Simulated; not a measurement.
Li2O: energy along a strain

Li2O, Fm-3m, a = 4.626 Å. The program: PBE, PAW, 420 eV, Γ-centred 8×8×8 mesh on 3 atoms, Gaussian smearing 0.05 eV; no spin polarisation. Cell vectors (Å): 0.000 2.313 2.313; 2.313 0.000 2.313; 2.313 2.313 0.000. The cell is strained by x per cent times the pattern (0 0 0 0 1 0) in the order xx yy zz yz xz xy (engineering shears), with fractional coordinates held. y is the free energy over the start, V0 = 8.248 Å³/atom. Symmetry makes y even in x.

```
x (%) y (meV/atom)
-4.00             ?
-2.00          0.58
 0.00          0.00
 0.50          0.03
 1.00          0.15
 1.50          0.32
 2.50          0.90
 3.00          1.29
 3.50          1.75
```

Question: Fit y = c2 x² + c4 x⁴ to the other rows, get the stiffness along the pattern, and predict the missing energy.

Answer: Least squares on the rows shown. y = 0.1450 x² − 0.0001797 x⁴. The clamped-ion stiffness p·C·p = 2 × 1.450 eV × 160.2 / 8.248 Å³ = 56 GPa, which is C55 in these axes (C44 of the cubic crystal). At x = -4.00 the fit asked for gives 2.27 meV/atom. The run gave 2.27 meV/atom, the same to the digits shown.

Cost: 9 of the runs behind this (PBE single point; inputs of 3 atoms) needed 0.76 to 1.8 s of wall time each (median 1.7 s), on one thread (processor not recorded). The program was a development build.
